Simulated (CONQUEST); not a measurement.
The system is WC (Qusongite).

```
W C
1.0
     2.83660    0.00000    0.00000
     0.00000    2.90650    0.00000
     0.00000    0.00000    5.03421
W C
2 2
Direct
  0.00000 0.00000 0.00000
  0.00000 0.50000 0.50000
  0.50000 0.00000 0.66667
  0.50000 0.50000 0.16667
```

```yaml
Program: CONQUEST 1.3
Task: single point
Functional: PBE
Potentials_or_basis: PseudoDojo NC PBE, DZP, grid cutoff 120 Ha
k_mesh: 9 × 9 × 5
Occupations: fermi-dirac, width 0.05 eV
Spin: no spin polarisation
```

On this cell: pressure 12.2 GPa; largest force under 0.003 eV/Å; band gap on the k mesh none (metal or under the smearing width).

The same run follows on a disturbed copy (atoms moved at random, drawn with an rms of 0.05 Å):

```
W C
1.0
     2.83660    0.00000    0.00000
     0.00000    2.90650    0.00000
     0.00000    0.00000    5.03421
W C
2 2
Direct
  0.01947 0.00371 0.99703
  0.01947 0.50371 0.49703
  0.51994 0.48380 0.15896
  0.51994 0.98380 0.65896
```

Q: What changes?

A: The energy (extrapolated to zero smearing) moves by +16.9 meV/atom; pressure 13.1 GPa; largest force 1.117 eV/Å; band gap on the k mesh none (metal or under the smearing width).

Forces on the atoms (eV/Å):
```
W    0.021 -1.022 -0.451
W    0.021 -1.022 -0.451
C   -0.026  1.016  0.450
C   -0.026  1.016  0.450
```

Stress tensor (GPa, compression positive):
```
13.89  0.04 -0.06
 0.04 14.14  2.81
-0.06  2.81 11.39
```

Caveats: the box holds several primitive cells, so bands are folded and the points are those of the box's own zone; the basis of atomic orbitals isn't converged, which shifts pressures, moduli and gaps.

Run times: of two timed runs behind this (PBE single point), the shorter needed 3.9 min of wall time and the longer 4 min, on one thread of Intel Xeon Platinum 8259CL (Skylake/Cascade Lake). Launch command: `Conquest`. The hosts were shared, so the times are rough.
